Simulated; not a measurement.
The system is EuCo2As2.

```
Eu As Co
1.0
    -2.01194    2.01194    5.20845
     2.01194   -2.01194    5.20845
     2.01194    2.01194   -5.20845
Eu As Co
1 2 2
Cartesian
  0.0000 0.0000 0.0000
  0.0000 0.0000 6.6661
  0.0000 0.0000 3.7508
  2.0119 0.0000 2.6042
  0.0000 2.0119 2.6042
```

The cell is a database's computed one.

Alike in all runs: program unnamed; functional PBE; potentials or basis built-in PAW; cutoff 420 eV (not typed: the program's choice for these potentials); k mesh 9 × 9 × 9; occupations fermi-dirac, width 0.05 eV.

Starts and where they ended:

```csv
start,free energy over the lowest (meV/atom),net moment (μB),site or absolute moments (μB),gap
no spin polarisation,1378.7,-,-,none (metal or under the smearing width)
"collinear spin, ferrimagnetic start of up to 7 μB",0.0,8.40,Eu +6.71; As -0.00; Co +0.73,none (metal or under the smearing width)
"collinear spin, antiferromagnetic start of up to 7 μB",0.0,8.40,Eu +6.71; As -0.00; Co +0.73,none (metal or under the smearing width)
"collinear spin, ferromagnetic start of up to 7 μB",0.0,8.40,Eu +6.71; As -0.00; Co +0.73,none (metal or under the smearing width)
"collinear spin, random start of up to 2 μB",5.9,-5.36,Eu -6.68; As +0.02; Co +0.73,none (metal or under the smearing width)
```

The spin-polarised runs without a constraint all converged, yet they end up to 6 meV/atom apart: a converged run can sit in a state that isn't the lowest. Allowing spin polarisation gains 1379 meV/atom. A still lower state may exist.

Caveats: without U or exact exchange the f levels are misplaced, which can close gaps and shift moments and volumes; spin-orbit coupling is left out, which moves the levels of the heavy elements (some runs); the starting moments weren't kept (some runs).

Timing: 5 timed runs behind this (PBE single point; inputs of 5 atoms) needed 23 s to 3.3 min of wall time each (median 2 min), on 2 threads of Arm Neoverse V1. Launch command: `dft run input.yaml --threads 2 --pin off --max-ram 5632MiB --backend cpu --events-out ev --progress --plain --runs-dir out`. The hosts were shared, so the times are rough. The program was a development build.
